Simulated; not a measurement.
**NbAs2: how the energy converges with the cutoff**

NbAs2, P1, a = 4.919 Å, b = 4.953 Å, c = 7.699 Å, α, β, γ = 116.6°, 117.0°, 40.6°. The program: PBE, PAW, cutoff varied, Γ-centred 10×10×4 mesh on 6 atoms, Gaussian smearing 0.10 eV; no spin polarisation. Single points at one geometry with displaced atoms, the cutoff alone changed; ΔE is the energy at zero smearing over the run at 600 eV. The runs up to 350 eV lie under the cutoff recommended for these PAW datasets.

```tsv
cutoff (eV)	ΔE (meV/atom)
200	3874.95
250	572.37
300	53.75
350	4.23
420	?
```

Assume ΔE falls exponentially with the cutoff, fit y = ln ΔE against x, the cutoff in eV, to the other rows, and predict the missing value.

y = 8.262, 6.350, 3.984, 1.442. Means x = 275.0, y = 5.0095; Σ(Δx)² = 12500, ΣΔxΔy = -570.7; the slope is their ratio. y = 17.56 − 0.04565 x, a factor of ten per 50 eV. At 420 eV this gives ΔE = 0.20 meV/atom. The run gave 0.73, a ratio of 0.27. Between neighbouring rows the decay runs from a factor of ten per 45 eV to one per 92 eV, so one exponential is only a rough guide. The fast fall gives way to a slow tail, so a fit to low cutoffs promises convergence too early.

Cost: 6 runs of about 14 core-minutes in all, on Intel Xeon Processor @ 2.50GHz (Skylake/Cascade Lake) (shared hosts).